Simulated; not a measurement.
**YbMg₂Sb₂, a database entry at a rescaled volume**

```xyz
5
Lattice="4.7150 0.0000 0.0000 -2.3575 4.0833 0.0000 0.0000 0.0000 7.6454" Properties=species:S:1:pos:R:3 pbc="T T T"
Sb    2.3578    1.3610    1.8754
Sb   -0.0002    2.7224    5.7701
Yb    0.0000    0.0000    0.0000
Mg    2.3578    1.3610    4.8296
Mg   -0.0002    2.7224    2.8158
```

Single point with r2SCAN, no spin polarisation. Cutoff 500 eV, PAW datasets, 6×6×3 Γ-centred k mesh, fermi-dirac filling (width 0.1 eV).

Forces: Nearly at rest: the largest force is 0.032 eV/Å.
Electronic structure: Counting bands on this mesh leaves a gap of 0.27 eV, but it is narrow, so a finer mesh and a narrower smearing would have to settle it.
Charges: Bader charges in e: Yb +1.44, Mg +1.55, Sb -2.27. In the mean Mg gives up most and Sb takes most.
Formation energy: -0.84 eV an atom against the elements' usual phases (free molecules for gases, crystals otherwise, with no correction for O₂ or N₂), so it is bound against them; other compounds may still compete. Relaxing would lower it.

Origin: a database entry at a rescaled volume. Caveats: no spin polarisation, so a magnetic state may lie lower; the gap is not wide against the smearing; f levels without a U or exact exchange are poorly placed.

The run behind this (5 atoms in its input) took 79 s on one thread (processor not recorded). The program was a development build.
